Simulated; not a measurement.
# InGaAs2: how the free axis answers a strain

InGaAs2, P-4m2, a = 4.153 Å, c = 5.922 Å. The structure is a Materials Project entry; whether it is the stable form wasn't checked. The program: r2SCAN, PAW, 500 eV, Γ-centred 8×8×6 mesh on 4 atoms, Gaussian smearing 0.01 eV; no spin polarisation. Series: uniaxial strain along c, with a, b and atoms relaxed; x is the strain in per cent. y is the change of a in per cent of 4.153 Å.

```
x (%) y (%)
 -3.0      ?
 -2.0   0.68
 -1.0   0.32
  0.0   0.00
  1.0  -0.35
  2.0  -0.67
  3.0  -0.97
```

Fit y = c1 x + c2 x² to the other rows, say what c1 measures, and predict the missing y.

Least squares on the rows shown. y = −0.3343 x + 0.002665 x². So −c1 = 0.334 is Poisson's ratio for this pair of axes. At x = -3.0 the fit asked for gives 1.03 %. The run gave 1.03 %, the same to the digits shown.

Time and hardware: 14 of the runs behind this (inputs of 4 atoms) took 36 s to 2.9 min of wall time each (median 57 s), on one thread of Intel Xeon Platinum 8375C (Ice Lake). The hosts were shared, so the times are rough. The program was a development build.
